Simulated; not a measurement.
Crystal: FeP.

```
Fe P
1.0
     5.18700    0.00000    0.00000
     0.00000    3.09300    0.00000
     0.00000    0.00000    5.79300
Fe P
4 4
Direct
  0.49500 0.75000 0.30000
  0.50500 0.25000 0.70000
  0.00500 0.25000 0.80000
  0.99500 0.75000 0.20000
  0.31000 0.75000 0.93000
  0.69000 0.25000 0.07000
  0.19000 0.25000 0.43000
  0.81000 0.75000 0.57000
```

- Program: an electronic-structure code
- Task: single point
- Functional: PBEsol
- Potentials or basis: built-in PAW
- Cutoff: 420 eV (not typed: the program's choice for these potentials)
- k mesh: 5 × 9 × 5
- Occupations: fermi-dirac, width 0.05 eV
- Spin: collinear spin, ferromagnetic start
- Starting moments: [3.0, 3.0, 3.0, 3.0, 0.0, 0.0, 0.0, 0.0] μB

On this cell: pressure -12.6 GPa; largest force 0.294 eV/Å; net moment 0.00 μB per cell; site moments Fe +0.68, -0.68; P +0.00, -0.00 μB; band gap on the k mesh none (metal or under the smearing width).

The same run follows on a disturbed copy (atoms moved at random, drawn with an rms of 0.05 Å):

```
Fe P
1.0
     5.18700    0.00000    0.00000
     0.00000    3.09300    0.00000
     0.00000    0.00000    5.79300
Fe P
4 4
Direct
  0.49235 0.75236 0.29609
  0.50063 0.25298 0.70287
  0.01443 0.25427 0.79790
  0.99342 0.74979 0.18923
  0.30854 0.76300 0.93268
  0.68908 0.25049 0.06698
  0.18394 0.24773 0.43269
  0.80526 0.76674 0.57318
```

Problem. What does the disturbed cell give?

Solution. The energy (extrapolated to zero smearing) moves by +15.2 meV/atom; pressure -12.5 GPa; largest force 1.262 eV/Å; net moment 0.94 μB per cell; site moments Fe +0.55, -0.67, +0.60, +0.52; P -0.01 μB; band gap on the k mesh none (metal or under the smearing width).

Forces in eV/Å, atoms in the order of the input:
```
Fe   0.220  0.040  0.192
Fe   0.466  0.185 -0.064
Fe  -1.239  0.142 -0.189
Fe   0.053  0.089  0.866
P    0.129 -0.304 -0.077
P    0.210  0.083 -0.013
P    0.353  0.146 -0.268
P   -0.192 -0.381 -0.446
```

Stress tensor (GPa, compression positive):
```
-12.57   0.15  -0.62
  0.15 -11.71   0.01
 -0.62   0.01 -13.28
```

Caveats: the PAW data sets come from PBE, with cores solved anew for the run's functional, which leaves a small shift of forces and pressure; the starting moments weren't kept.

Time and hardware: of two timed runs behind this (PBEsol single point; inputs of 8 atoms), the shorter needed 93 s of wall time and the longer 5 min, on 4 threads of Arm Neoverse V1. Launch command: `dft run input.yaml --threads 4 --pin off --max-ram 11264MiB --backend cpu --events-out ev --progress --plain --runs-dir out`. The hosts were shared, so the times are rough. The program was a development build.
